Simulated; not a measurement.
**MgTe: stress in a strained cell**

MgTe is deformed so: equal xx and yy strain of +2 %. What stress and forces result, by LAPW, PAW and all-electron datasets made for the crystal?

Method: DFT PBEsol, scalar-relativistic.

### 1 The starting structure

It takes space group P6_3mc (No. 186, hexagonal). Conventional cell: a = 4.540 Å, b = 4.540 Å, c = 7.395 Å, α = 90.00°, β = 90.00°, γ = 120.00°. Around Mg (site symmetry 3m) lie 4 Te at 2.74 to 2.79 Å. Around Te (site symmetry 3m) lie 4 Mg at 2.74 to 2.79 Å.

As a file:

```
CELL_PARAMETERS angstrom
4.54000 0.00000 0.00000
-2.27000 3.93176 0.00000
0.00000 0.00000 7.39500
ATOMIC_POSITIONS crystal
Mg 0.33333 0.66667 0.00000
Mg 0.66667 0.33333 0.50000
Te 0.33333 0.66667 0.37000
Te 0.66667 0.33333 0.87000
```

Atoms are numbered in the order of the input: Mg1, Mg2, Te3, Te4.

### 2 The deformed structure

Space group P6_3mc before, P6_3mc after.

### 3 Full-potential LAPW

Contents of input.yaml:

```yaml
crystal:
  lattice:
    - [4.6308020612, 0.0, 0.0]
    - [-2.3154010306, 4.0103922249, 0.0]
    - [0.0, 0.0, 7.395]
  atoms:
    - { symbol: Mg, position: [0.3333333333, 0.6666666667, 0.0] }
    - { symbol: Mg, position: [0.6666666667, 0.3333333333, 0.5] }
    - { symbol: Te, position: [0.3333333333, 0.6666666667, 0.37] }
    - { symbol: Te, position: [0.6666666667, 0.3333333333, 0.87] }
kpoints:
  mp_grid: { grid: [10, 10, 6] }
  band_path:
    path:
      - [0.0, 0.0, 0.0]
      - [0.5, 0.0, 0.0]
      - [0.3333333333, 0.3333333333, 0.0]
      - [0.0, 0.0, 0.0]
      - [0.0, 0.0, 0.5]
      - [0.5, 0.0, 0.5]
      - [0.3333333333, 0.3333333333, 0.5]
      - [0.0, 0.0, 0.5]
      - [0.5, 0.0, 0.5]
    npoints: 5
scf:
  occupations: { method: fermi_dirac, width: 0.05 }
hamiltonian:
  xc: pbesol
  pseudopotentials: { kind: all_electron, lapw: { basis_error: 0.001 } }
output:
  forces: true
  stress: true
  eigenvalues: true
```

Command:

```bash
dft run input.yaml --threads 1 --pin off --max-ram 4096MiB --backend cpu --events-out ev --progress --plain --runs-dir out
```

The log of the run, shortened:

```text
LAPW: plane waves up to 7.453 Å⁻¹, error target 1.0e-3 eV per atom; small_component_spin mean_spin; Mg in spheres of 1.249 Å, 10 of its electrons in bands, Dirac shells []; Te in spheres of 1.487 Å, 24 of its electrons in bands, Dirac shells []
[...]
Pseudopotentials: kind: all_electron
Pseudopotential: Mg, LAPW, valence charge 10, Koelling and Harmon's equation, gaussian nucleus
Pseudopotential: Te, LAPW, valence charge 24, Koelling and Harmon's equation, gaussian nucleus
Functional definition: PBEsol
[...]
Crystal: 4 atoms, lattice volume = 137.335 Å³
Basis set: ecut = 211.6470577732466 eV, 977 PW (Γ), exchange–correlation at level 2
Bands: 41, of which v1, the nominal top of the filled ones, is band 34 counted from 1 (33 counted from 0)
Symmetry: 12 space group operations
Space group: P63mc (ITA 186), of the structure as read, at distance tolerance 5.2e-5 Å
k-points: 56 of 600 (time reversal used)
[...]
SCF iter   1: F=—  HF=-380494.831553 eV  |F-HF|=—  |Δ(HF+E_count)|=         —  Δρ=2.10e-2  dr2=1.32e0  ethr=1.94e-3  ⟨swp⟩=2.0  Hψ=15080  notcnv=0
[...]
the basis was enlarged: its passes take 78.8 KiB over the memory plan, 1 of 1 planned eigensolver slots
[...]
SCF iter   8: F=-380494.452343 eV  HF=-380494.452342 eV  |F-HF|=1.02e-7  |Δ(HF+E_count)|=   4.25e-6  Δρ=6.15e-6  dr2=7.74e-8  ethr=3.02e-9  ⟨swp⟩=3.0  Hψ=7056  notcnv=0
[...]
NSCF: frozen V_eff on 41 k-points
SCF converged after 8 iterations
Free energy (F): -380494.452343 eV
[...]
E sigma→0 (E₀):  -380494.452343 eV
Fermi energy:    6.184093 eV
[...]
--- Forces (eV/Å), atoms counted from 1 ---
  atom   1  Mg    -0.00000000    -0.00000000    -0.32439038
  atom   2  Mg    -0.00000000     0.00000000    -0.32439038
  atom   3  Te     0.00000000     0.00000000     0.32433961
  atom   4  Te     0.00000000    -0.00000000     0.32433961
[...]
--- Stress (GPa, compression-positive) ---
       -1.590822       0.000000       0.000000
       -0.000000      -1.590822       0.000000
        0.000000       0.000000       0.596716
  P = ⅓ Tr σ = -0.8616 GPa (-8.616 kbar)
--- Band table (eV; the first three rows and the last of 56) ---
[...]
```

Wall time 98 s (1 thread of Arm Neoverse V1, shared host); peak memory 0.51 GiB.

Read from it: pressure -0.86 GPa; gap 2.27 eV, direct at Γ; largest force 0.324 eV/Å.

### 4 Frozen-core PAW

Contents of input.yaml:

```yaml
crystal:
  lattice:
    - [4.6308020612, 0.0, 0.0]
    - [-2.3154010306, 4.0103922249, 0.0]
    - [0.0, 0.0, 7.395]
  atoms:
    - { symbol: Mg, position: [0.3333333333, 0.6666666667, 0.0] }
    - { symbol: Mg, position: [0.6666666667, 0.3333333333, 0.5] }
    - { symbol: Te, position: [0.3333333333, 0.6666666667, 0.37] }
    - { symbol: Te, position: [0.6666666667, 0.3333333333, 0.87] }
kpoints:
  mp_grid: { grid: [10, 10, 6] }
scf:
  occupations: { method: fermi_dirac, width: 0.05 }
hamiltonian:
  xc: pbesol
  pseudopotentials: { kind: paw }
output:
  forces: true
  stress: true
  eigenvalues: true
  efg: { contact_densities: true }
```

Command:

```bash
dft run input.yaml --threads 1 --pin off --max-ram 4096MiB --backend cpu --events-out ev --progress --plain --runs-dir out
```

The log of the run:

```text
Te: output.efg is read without spin–orbit coupling, which moves field gradients at and beside such atoms by some per cent and up to a factor of two; PAW files take it under magnetization.noncollinear and magnetization.spin_orbit
Engine: dft
Pseudopotentials: kind: paw
Pseudopotential: Mg, paw, valence charge 10, recommended cutoff 420 eV (normal)
Pseudopotential: Te, paw, valence charge 16, recommended cutoff 420 eV (normal)
[... 1 set-up line as earlier in the session ...]
  exchange = pbesol_x
  correlation = pbesol_c
Crystal: 4 atoms, lattice volume = 137.335 Å³
Basis set: ecut = 420 eV, 2707 PW (Γ), exchange–correlation on 64×64×100 points (8 copies of the dense FFT grid, shifted against one another)
Bands: 32, of which v1, the nominal top of the filled ones, is band 26 counted from 1 (25 counted from 0)
[... 2 set-up lines as earlier in the session ...]
k-points: 56 of 600 (time reversal used)
Non-local potential: Mg, projectors of the file, l = 0: 3, l = 1: 2, l = 2: 1
Non-local potential: Te, projectors of the file, l = 0: 2, l = 1: 2, l = 2: 2, l = 3: 2
PAW form: soft (Blöchl's): semilocal exchange-correlation on the pseudo side does not see the compensation charge
PAW frozen core: Mg, regenerated for the run's functional, and the local potential with it (the file was generated under x = pbe(κ = 0.804, μ = 0.2195149727645171), c = pbe(β = 0.06672455060314922))
PAW frozen core: Te, regenerated for the run's functional, and the local potential with it (the file was generated under x = pbe(κ = 0.804, μ = 0.2195149727645171), c = pbe(β = 0.06672455060314922))
PAW one-centre angular grid: Mg, 110 points (default); XC on 64 Gauss nodes
PAW one-centre angular grid: Te, 590 points (default); XC on 64 Gauss nodes
Initial density: superposition of atomic densities (neutral atoms: chi_scale 0, normalization atom), corrected by the library's trained network
Initial wavefunctions: pseudopotential atomic-orbital guess
Functional: x = pbesol(κ = 0.804, μ = 0.12345679012345678), c = pbesol(β = 0.046)
SCF iter   1: F=—  HF=-17630.400019 eV  |F-HF|=—  |Δ(HF+E_count)|=         —  Δρ=2.08e-3  dr2=7.36e-3  ethr=1.77e-3  ⟨swp⟩=7.5  Hψ=8721  notcnv=0
preconditioner: auto → Resta (q_TF=auto, 2.321 Å⁻¹)  ε∞=3.3  [insulator: Δε(μ)=2.266 eV  Ē_g=8.443 eV  σ=0.050 eV  W_gap=1.00  n_scr=34 (ndim 8)  ℏωp=12.7 eV  f_vac=0.115  D(μ)=0.00/eV (n_scr^D=0)  ε∞_Penn≈3.3]
SCF iter   2: F=—  HF=-17630.396580 eV  |F-HF|=—  |Δ(HF+E_count)|=   3.44e-3  Δρ=1.07e-3  dr2=2.29e-3  ethr=1.42e-5  ⟨swp⟩=2.5  Hψ=3548  notcnv=0  defer=12
SCF iter   3: F=—  HF=-17630.396411 eV  |F-HF|=—  |Δ(HF+E_count)|=   1.69e-4  Δρ=2.48e-4  dr2=1.25e-4  ethr=4.41e-6  ⟨swp⟩=2.9  Hψ=3151  notcnv=0  defer=4
automatic band count: iteration 3 solves 31 bands in place of 32: the levels show a gap, and the empty bands left out lie too high to hold charge; the band table lists the bands solved (type scf.n_extra_bands for more)
SCF iter   4: F=—  HF=-17630.396468 eV  |F-HF|=—  |Δ(HF+E_count)|=   5.70e-5  Δρ=1.08e-4  dr2=3.00e-5  ethr=2.39e-7  ⟨swp⟩=2.0  Hψ=2717  notcnv=0  defer=4
SCF iter   5: F=—  HF=-17630.396455 eV  |F-HF|=—  |Δ(HF+E_count)|=   1.24e-5  Δρ=2.93e-5  dr2=1.60e-6  ethr=5.76e-8  ⟨swp⟩=2.0  Hψ=3039  notcnv=0  defer=4
SCF iter   6: F=-17630.396459 eV  HF=-17630.396459 eV  |F-HF|=2.38e-7  |Δ(HF+E_count)|=   3.45e-6  Δρ=6.72e-6  dr2=9.18e-8  ethr=1.92e-10  ⟨swp⟩=7.3  Hψ=8652  notcnv=0
SCF 1 converged in 6 iterations: F = -17630.396459 eV  dr2 = 9.18e-8
SCF converged after 6 iterations
Free energy (F): -17630.396459 eV
Harris-Foulkes:  -17630.396459 eV  (|F-HF|=2.38e-7)
Internal energy: -17630.396459 eV  (E = F + TS)
E sigma→0 (E₀):  -17630.396459 eV
Fermi energy:    5.275813 eV
--- Per-component energies (eV) ---
  E_band       = -1345.739197
  E_kinetic    = 512.821166
  E_local      = -6680.130099  (includes V_loc(G=0)·N_el)
  E_nonlocal   = -422.111883
  E_hartree    = 3171.840008
  E_xc         = -303.508044
  E_vxc        = -282.060563  (∫ρ·V_xc dr)
  E_paw        = -9734.007363  (= ΣΔE_a)
  E_vpaw       = -817.942898  (= ΣTr[D̂ρ^β])
  E_aug_tail   = -0.000362  (compensation charges beyond the density's cutoff)
  E_ewald      = -4176.167237
  E_core_change = 0.867355  (= ΣΔE_core)
  E_smearing   = -0.000000  (= −TS)
  E_closure    = -0.000000  (closes the sum)
  Σ components = -17630.396459   (vs F -17630.396459, Δ=0.00e0)
--- Forces (eV/Å), atoms counted from 1 ---
  atom   1  Mg    -0.00000000    -0.00000000    -0.32473129
  atom   2  Mg    -0.00000000     0.00000000    -0.32473129
  atom   3  Te     0.00000000     0.00000000     0.32478402
  atom   4  Te     0.00000000    -0.00000000     0.32478402
  max |Σ_I F_I| component: 1.05e-4 eV/Å
--- Stress (GPa, compression-positive) ---
       -1.587454      -0.000000       0.000000
        0.000000      -1.587454       0.000000
        0.000000       0.000000       0.602091
  P = ⅓ Tr σ = -0.8576 GPa (-8.576 kbar)
--- PAW observables at the nuclei: V_zz in 10²¹ V/m², potentials from the cell's mean, atoms counted from 1 ---
  atom   1  Mg V_zz =    -0.414203   η = 0.0000   by run symmetry: allowed
            electrostatic potential = -1098.685280 V   contact ρ = 7764.112426 e/Å³
  atom   2  Mg V_zz =    -0.414203   η = 0.0000   by run symmetry: allowed
            electrostatic potential = -1098.685280 V   contact ρ = 7764.112426 e/Å³
  atom   3  Te V_zz =    -0.773248   η = 0.0000   by run symmetry: allowed
            electrostatic potential = -8643.462919 V   contact ρ = 1466622.630441 e/Å³
  atom   4  Te V_zz =    -0.773248   η = 0.0000   by run symmetry: allowed
            electrostatic potential = -8643.462919 V   contact ρ = 1466622.630441 e/Å³
--- Band table (eV; the first three rows and the last of 56) ---
  k-point 0: bands = ["-70.7138", "-70.7138", "-37.6564", "-37.6564", "-37.6564", "-37.6564", "-37.6526", "-37.6525", "-30.9843", "-30.9840", "-30.9793", "-30.9793", "-30.9792", "-30.9792", "-30.9724", "-30.9724", "-30.9721", "-30.9721", "-6.1297", "-5.5170", "0.8174", "3.5612", "3.5612", "4.0335", "4.0744", "4.0744", "6.3448", "6.8928", "9.2530", "9.2530", "9.8540"]
  k-point 1: bands = ["-70.7138", "-70.7138", "-37.6564", "-37.6564", "-37.6564", "-37.6564", "-37.6526", "-37.6525", "-30.9843", "-30.9841", "-30.9793", "-30.9793", "-30.9792", "-30.9792", "-30.9724", "-30.9724", "-30.9722", "-30.9722", "-6.0945", "-5.5656", "0.9691", "3.5921", "3.5921", "3.6218", "4.0360", "4.0360", "6.7290", "6.9656", "9.2605", "9.2605", "9.6630"]
  k-point 2: bands = ["-70.7138", "-70.7138", "-37.6564", "-37.6564", "-37.6564", "-37.6564", "-37.6526", "-37.6525", "-30.9843", "-30.9841", "-30.9793", "-30.9793", "-30.9792", "-30.9792", "-30.9724", "-30.9724", "-30.9722", "-30.9722", "-5.9951", "-5.6916", "1.3998", "2.8350", "3.6788", "3.6788", "3.9345", "3.9345", "7.1625", "7.2912", "9.3290", "9.3290", "9.4987"]
  k-point 55: bands = ["-70.7138", "-70.7138", "-37.6565", "-37.6565", "-37.6564", "-37.6564", "-37.6525", "-37.6525", "-30.9839", "-30.9839", "-30.9794", "-30.9794", "-30.9792", "-30.9792", "-30.9722", "-30.9722", "-30.9721", "-30.9721", "-5.4332", "-5.4332", "1.1508", "1.1508", "2.2747", "2.2747", "3.4488", "3.4488", "7.9057", "7.9057", "9.1659", "9.1659", "10.2823"]
```

Wall time 22 s (1 thread of Arm Neoverse V1, shared host); peak memory 0.46 GiB.

This run gives: pressure -0.86 GPa; gap on the k mesh 2.27 eV; largest force 0.325 eV/Å; Vzz Mg1 -0.41 (η = 0.00), Te3 -0.77 (η = 0.00) (10²¹ V/m²).

(Continued in part 2 of 2.)
